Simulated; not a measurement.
Li14P2N6O3: Electrostatic potentials at the Li nuclei

Cell: a Materials Project structure (computed, not necessarily an observed phase).

```cif
data_Li14P2N6O3
_symmetry_space_group_name_H-M 'P-3'
_symmetry_Int_Tables_number 147
_cell_length_a 5.6986
_cell_length_b 5.6986
_cell_length_c 8.0720
_cell_angle_alpha 90.000
_cell_angle_beta 90.000
_cell_angle_gamma 120.000
loop_
_atom_site_label
_atom_site_type_symbol
_atom_site_symmetry_multiplicity
_atom_site_Wyckoff_symbol
_atom_site_fract_x
_atom_site_fract_y
_atom_site_fract_z
Li1 Li 6 g 0.3784 0.0827 0.0910
Li7 Li 6 g 0.0429 0.3528 0.5892
Li13 Li 2 c 0.0000 0.0000 0.2497
P P 2 d 0.6667 0.3333 0.7741
N N 6 g 0.3769 0.0713 0.8258
O23 O 2 d 0.6667 0.3333 0.5536
O25 O 1 b 0.0000 0.0000 0.5000
```

One atom of each set is listed.

Level of theory: DFT, PBE, plane waves and PAW, scalar-relativistic, 420 eV cutoff, Γ-centred 5×5×3 k-points, Fermi–Dirac smearing 0.02 eV.

The potential at a nucleus is that of all electrons and the other nuclei. A higher potential binds the core electrons more strongly, so differences between sites of one element are the initial-state part of core-level shifts.

Question: Rank the Li sites by the potential at the nucleus, lowest first, and give each against the lowest.
A. Li7: 1 N at 1.99 Å, 3 O at 2.03–2.11 Å; also 1 Li at 2.30 Å
B. Li13: 1 O at 2.02 Å, 3 N at 2.07 Å; also 3 Li at 2.30 Å
C. Li1: 4 N at 2.03–2.14 Å; also 1 Li at 2.34 Å

Answer: B (0.00 V), C (0.13 V), A (0.93 V).

Cost: the run behind this (25 atoms in its input) took 30 s of wall time on one thread of Arm Neoverse V1. Launch command: `dft run input.yaml --threads 1 --pin off --max-ram 2560MiB --backend cpu --events-out ev --progress --plain --runs-dir out`. The host was shared with other jobs. The program was a development build.
